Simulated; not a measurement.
Magnetic states of Mn2As2O7

```yaml
crystal:
  lattice:
    - [3.37270, -4.37805, 0.00000]
    - [3.37270, 4.37805, 0.00000]
    - [-1.05723, 0.00000, 4.68253]
  atoms:
    - { symbol: Mn, position: [0.30731, 0.69269, 0.00000] }
    - { symbol: Mn, position: [0.69269, 0.30731, 0.00000] }
    - { symbol: As, position: [0.77188, 0.77188, 0.59340] }
    - { symbol: As, position: [0.22812, 0.22812, 0.40660] }
    - { symbol: O, position: [0.60690, 0.60690, 0.27920] }
    - { symbol: O, position: [0.39310, 0.39310, 0.72080] }
    - { symbol: O, position: [0.00000, 0.00000, 0.50000] }
    - { symbol: O, position: [0.92600, 0.60860, 0.78360] }
    - { symbol: O, position: [0.39140, 0.07400, 0.21640] }
    - { symbol: O, position: [0.07400, 0.39140, 0.21640] }
    - { symbol: O, position: [0.60860, 0.92600, 0.78360] }
```

All energies were calculated with an electronic-structure code (r2SCAN; 500 eV; 4×4×5 Γ-centred mesh; fermi-dirac occupations of width 0.050 eV). The atoms are fixed and numbered as listed; spin is collinear, without spin-orbit coupling.

The cycle has several fixed points for this cell. Moments (μB):

```tsv
state	Mn1	Mn2	other atoms together	size of the net moment a cell
A	0.00	0.00	0.00	0.00
B	4.20	-4.20	0.00	0.00
C	4.21	4.21	0.34	10.00
```

Site moments are taken in small spheres that don't touch (radius about 0.4 of the atom's shortest bond), so those of the magnetic atoms read low, and they needn't add up to the net moment. State A was run without spin polarisation.

Problem. Which state has the lowest energy at zero smearing, and how far up are the others?

Solution. State B (antiparallel, compensated) is lowest; C (parallel moments) lies 1.4 meV above it, A (without moments) lies 739 meV above it, all counted an atom of the cell.

Problem. Which states have a gap on the mesh, and what pressure does each exert on this cell?

Solution. A: no gap, -7.0 GPa; B: gap 1.81 eV, 2.1 GPa; C: gap 1.33 eV, 2.1 GPa (positive in compression). Moments take up room: without them the pressure is lower, so that state wants a smaller cell.

Problem. Compare the parallel order C with the antiparallel order B.

Solution. Between C and B the moments keep their size (4.21 against 4.20 μB in the mean), so the difference mostly measures the exchange between the flipped sites: the antiparallel order gains 8 meV for each Mn atom. The nearest flipped pair stands 3.37 Å apart. Flipped pairs are linked through O; the widest Mn–O–Mn angle among the nearer links is 106°, at 3.52 Å between the metal atoms.

Problem. What does magnetism gain here?

Solution. 739 meV an atom of the cell, or 4063 meV for each Mn atom, against state A, which has none. A run without spin would miss this and give wrong energies and forces. That state isn't the paramagnet, which keeps its moments, so this is no ordering energy.

The cell is that of a Crystallography Open Database entry, unchanged.

Caveats: only orders that fit this cell and collinear spins were tried, so the true order may need a larger cell or canted moments; atoms and cell are not relaxed, and each state would relax in its own way; semilocal functionals without U often misplace the states of 3d oxides, halides and chalcogenides; the k mesh is coarse, so differences of a few meV are uncertain where a state is a metal; one start a pattern, so a lower state of the same pattern may exist; the atoms stand off equilibrium, with forces up to 0.6 eV/Å.
